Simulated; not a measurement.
FeI₂

Computed with an electronic-structure code (plane waves, PAW, 420 eV cutoff): PBE, scalar-relativistic, collinear spin, 10×10×6 k-mesh, Gaussian smearing of 0.05 eV; PAW files: the program's generated set soft_2.

```cif
data_structure
_symmetry_space_group_name_H-M 'P 1'
_symmetry_Int_Tables_number 1
_cell_length_a 4.0232
_cell_length_b 4.0232
_cell_length_c 7.7576
_cell_angle_alpha 90.000
_cell_angle_beta 90.000
_cell_angle_gamma 120.000
_cell_volume 108.74
loop_
_atom_site_label
_atom_site_type_symbol
_atom_site_fract_x
_atom_site_fract_y
_atom_site_fract_z
_atom_site_occupancy
Fe1 Fe 0.00000 0.00000 0.00000 1
I1 I 0.33333 0.66667 0.20757 1
I2 I 0.66667 0.33333 0.79243 1
```

The chain of runs began from a cell as deposited in COD, expanded in volume. Of that entry: the entry's cell lengths or inner coordinates differ somewhat from later room-temperature determinations. The relaxation kept the space group but changed the cell's proportions, one axis by 10 % at equal volume, so the results may not describe the measured structure. The database's entry of this formula in the relaxed cell's space group, P-3m1, has axes of 4.040 × 4.040 × 6.750 Å and 31.80 Å³/atom (1963), the relaxed one 4.023 × 4.023 × 7.758 Å and 36.25.

Magnetic state: ferromagnetic, site spin moments Fe 3.44; I 0.16 μB.

The cell above was scaled in volume, and shape and atoms were relaxed at each volume within its symmetry. Energies are counted from the cell above.

Cell and atoms are those of this level's equilibrium.

| V (Å³/atom) | ΔE (meV/atom) | P (GPa) | largest moment (μB) |
| --- | --- | --- | --- |
| 34.25 | 0.7 | 0.20 | 3.44 |
| 34.80 | 0.3 | 0.15 | 3.44 |
| 35.52 | 0.1 | 0.09 | 3.44 |
| 36.25 | 0.0 | -0.01 | 3.44 |
| 36.97 | 0.1 | -0.11 | 3.44 |
| 37.70 | 0.3 | -0.13 | 3.44 |
| 38.79 | ? | ? | ? |
| 39.87 | 1.0 | -0.06 | 3.44 |

Q: Fill in the withheld row.

A: ΔE (meV/atom): 0.6, P (GPa): -0.07, largest moment (μB): 3.44.

Q: Can a bulk modulus be trusted from these points?

A: No. The energies are smooth (scatter 0.02 meV/atom), but the pressures don't fall steadily as the cell grows, and the fit's B0′ of 19.3 is out of the usual range: the curve is too flat or too lopsided over this range, as for soft or weakly bound crystals, and a third-order form can't fix it.

The fit puts its minimum at 36.05 Å³/atom, 0.5 % under the cell above, so zero pressure fixes the volume only loosely here.

Spin–orbit coupling, which matters for such heavy elements, is left out. Site moments are of spin, integrated over atomic spheres. The structure is built of weakly bound layers, and this functional has no dispersion term, so their spacing and all that hangs on it (volume, the soft elastic constants, low modes, dielectric constants) are poorly given. The run is a metal.

Cost: 8 of the runs behind this (inputs of 3 atoms) took 25 to 41 s of wall time each (median 33 s), on 4 threads of Intel Xeon Platinum 8488C (Sapphire Rapids). Launch command: `dft run input.yaml --threads 4 --pin off --max-ram 7168MiB --backend cpu --events-out ev --progress --plain --runs-dir out`. The hosts were shared, and the program was a development build.
